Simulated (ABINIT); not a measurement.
Runs of ABINIT 10.8.3 (patched build) on CrB2. The structure is hexagonal, space group P6/mmm (No. 191). The conventional cell has a = 2.970 Å, b = 2.970 Å, c = 3.070 Å, α = 90.00°, β = 90.00°, γ = 120.00°. Around Cr (site symmetry 6/mmm) lie 12 B at 2.30 Å. B (site symmetry -6m2) has 3 B at 1.71 Å as nearest neighbours. 

```tsv
level	gap on the mesh (eV)	pressure (GPa)	moment (μB)	relaxed volume (Å³/atom)
PBE+D3(BJ)	none	0.0	1.27	7.49
PBE+D3	none	0.0	1.27	(b)
PBE+D2	none	0.0	1.28	7.48
PBE	none	0.0	(a)	7.69
```

Alike in all rows: task relaxation of cell and atoms; potentials or basis JTH PAW PBE v2.0; spin collinear, ferromagnetic start; cell relaxed; k mesh 6 × 6 × 5; cutoff (eV) 626; smearing fermi-dirac 0.05 eV; the mesh is coarse, so values aren't converged.

Question: Estimate the missing entries.

Answer: (a) 1.30; (b) 7.50.

Caveats: all runs use coarse meshes; a cell with one magnetic atom can't hold antiferromagnetic order, which such compounds often take; the atomic spheres overlap; pairwise dispersion overbinds metals, which lowers pressure and volume (some runs).

A gap of «none» marks a metal or a gap under the smearing width.

Wall-clock times with 3 atoms in the input: PBE cell relaxation, 2.5 min; PBE+D3 cell relaxation, 2.7 min; PBE+D2 cell relaxation, 2.7 min; PBE+D3(BJ) cell relaxation, 2.7 min. They ran on one thread of Arm Neoverse V2. Launch command: `abinit run.abi > log 2>&1`. Each time covers all that its run computed. The hosts were shared with other jobs, which can slow a run.
